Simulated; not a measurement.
Crystal: MnPt3.

```
Pt Mn
1.0
     3.90000    0.00000    0.00000
     0.00000    3.90000    0.00000
     0.00000    0.00000    3.90000
Pt Mn
3 1
Cartesian
  1.9500 1.9500 0.0000
  1.9500 0.0000 1.9500
  0.0000 1.9500 1.9500
  0.0000 0.0000 0.0000
```

Base run:

```yaml
Program: an electronic-structure code
Functional: r2SCAN
Potentials_or_basis: all-electron LAPW, scalar-relativistic
Cutoff: 254 eV (chosen from the basis error)
Basis_error_allowed: 0.002 eV/atom
k_mesh: 7 × 7 × 7
Occupations: fermi-dirac, width 0.05 eV
Spin: collinear spin, ferromagnetic start
Starting_moments: "[0.0, 0.0, 0.0, 4.0] μB"
```

Its results: pressure 1.3 GPa; net moment 4.41 μB per cell; site moments Pt +0.14; Mn +4.09 μB.

**Question.** The run is repeated on the same cell with these changes: functional from r2SCAN to PBEsol. What comes out?

**Answer.** Pressure -4.9 GPa; net moment 4.21 μB per cell; site moments Pt +0.14; Mn +3.81 μB.

Wall-clock times with 4 atoms in the input: PBEsol band structure, 43 s; r2SCAN band structure, 60 s. They ran on 4 threads of Arm Neoverse V2. Each time covers all that its run computed. The hosts were shared, and the program was a development build.
